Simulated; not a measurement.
BaAl₂Te₄: which input changes reach the field gradients?

Cell: a structure deposited in the COD, its atoms then relaxed with PBE in this cell.

```yaml
crystal:
  lattice:
    - [8.51600, 0.00000, 0.00000]
    - [0.00000, 8.51600, 0.00000]
    - [0.00000, 0.00000, 6.71300]
  atoms:
    - { symbol: Ba, position: [0.00000, 0.00000, 0.00000] }
    - { symbol: Ba, position: [0.50000, 0.50000, 0.00000] }
    - { symbol: Al, position: [0.50000, 0.00000, 0.00000] }
    - { symbol: Al, position: [0.00000, 0.50000, 0.00000] }
    - { symbol: Al, position: [0.50000, 0.00000, 0.50000] }
    - { symbol: Al, position: [0.00000, 0.50000, 0.50000] }
    - { symbol: Te, position: [0.66998, 0.83002, 0.74851] }
    - { symbol: Te, position: [0.16998, 0.66998, 0.74851] }
    - { symbol: Te, position: [0.33002, 0.16998, 0.74851] }
    - { symbol: Te, position: [0.83002, 0.33002, 0.74851] }
    - { symbol: Te, position: [0.66998, 0.16998, 0.25149] }
    - { symbol: Te, position: [0.16998, 0.33002, 0.25149] }
    - { symbol: Te, position: [0.33002, 0.83002, 0.25149] }
    - { symbol: Te, position: [0.83002, 0.66998, 0.25149] }
```

Atom numbers follow the list; atoms alike are taken as one site, whose name carries the number of the first.

Reference run. Level of theory: DFT, PBE, plane waves and PAW, scalar-relativistic, 420 eV cutoff, Γ-centred 4×4×4 k-points, Fermi–Dirac smearing 0.02 eV.

It gives V_zz (10²¹ V/m²) Te -27.1 (η 0.34), Ba 4.28 (η 0.00), Al3 -0.26 (η 0.00), among others. Each of these runs changes the input as listed (caps on SCF iterations aside):

A. kpoints.mp_grid.grid: [4, 4, 4] → [3, 3, 3]
B. scf.initial_density.chi_scale: not typed → 0.3; basis.ecutwfc: not typed → 14.7 Ry

**Question.** Which of these changes matter for the gradients?

**Answer.** 

```
run   Te V_zz (η)  Ba V_zz (η)  Al3 V_zz (η)  largest change of a gradient tensor, all atoms                                          note
  A  -27.1 (0.35)  4.30 (0.00)  -0.26 (0.00)                                            0.02  converged; mesh coarser than the reference's
  B  -27.8 (0.34)  4.36 (0.00)  -0.27 (0.00)                                            0.69   converged; cutoff below the recommended one
```

Run B moves them most, on Te (V_zz from -27.1 to -27.8).

In run B the shift comes from basis.ecutwfc: the other keys steer the path to self-consistency or leave the density as it is.

On the reference run: Without spin–orbit coupling the gradients at and beside Te can be off by some per cent, at some sites by more.

Cost: 3 timed runs behind this (inputs of 14 atoms) took 27 s to 3.6 min of wall time each, on one thread of Arm Neoverse V1. Launch command: `dft run input.yaml --threads 1 --pin off --max-ram 3072MiB --backend cpu --events-out ev --progress --plain --runs-dir out`. The hosts were shared, and the program was a development build.
